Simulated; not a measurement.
## YCuO₂: quadrupole couplings from first principles

```yaml
crystal:
  lattice:
    - [1.76533, 1.01921, 5.67273]
    - [-1.76533, 1.01921, 5.67273]
    - [0.00000, -2.03843, 5.67273]
  atoms:
    - { symbol: Y, position: [0.50000, 0.50000, 0.50000] }
    - { symbol: Cu, position: [0.00000, 0.00000, 0.00000] }
    - { symbol: O, position: [0.10644, 0.10644, 0.10644] }
    - { symbol: O, position: [0.89356, 0.89356, 0.89356] }
```

Atoms are numbered in the order listed.

The cell is the one relaxed in the Materials Project (mp-6972), not relaxed further here; entries there can be hypothetical.

Levels of theory: DFT, PBEsol, all-electron PAW with datasets made for the crystal, scalar-relativistic; DFT, PBEsol, PAW with the program's default frozen-core files, scalar-relativistic.

For the crystal-made all-electron datasets (AE datasets): a Γ-centred 10×10×10 k mesh, Fermi–Dirac smearing of 0.03 eV, cutoff 520 eV (chosen by the program for this cell), no spin polarisation. PAW takes a cutoff of 420 eV at this cell (files made with PBE, cores remade for this functional). The runs share mesh, smearing and spin set-up.

No spin–orbit coupling: at heavy atoms the gradients can be off by tens of per cent for that reason.

Vzz is the principal value of largest size of the traceless field-gradient tensor, in 10²¹ V/m², and η = (Vxx − Vyy)/Vzz with |Vzz| ≥ |Vyy| ≥ |Vxx|.

```
site  site symmetry  Vzz (η), AE datasets      Vzz (η), PAW
  Y1            -3m      10.92 (η = 0.00)  11.08 (η = 0.00)
 Cu2            -3m      -6.05 (η = 0.00)  -6.08 (η = 0.00)
  O3             3m       4.75 (η = 0.00)   4.82 (η = 0.00)
```

The Cartesian tensor at Y1 from AE datasets, in 10²¹ V/m²:

```
-5.46  0.00  0.00
 0.00 -5.46  0.00
 0.00  0.00 10.92
```

Question: Taking Q(O-17) = -0.0256 b, what quadrupole coupling constant follows at O3 from AE datasets?

Answer: Cq = eQVzz/h = 24.180 MHz × -0.0256 × (4.75) = -2.94 MHz.

Question: Taking Q(Cu-63) = -0.22 b, what quadrupole coupling constant follows at Cu2 from AE datasets?

Answer: Cq = eQVzz/h = 24.180 MHz × -0.22 × (-6.05) = 32.2 MHz.

Run times: of two timed runs behind this (inputs of 4 atoms), the shorter took 40 s of wall time and the longer 92 s, on one thread (processor not recorded). The program was a development build.
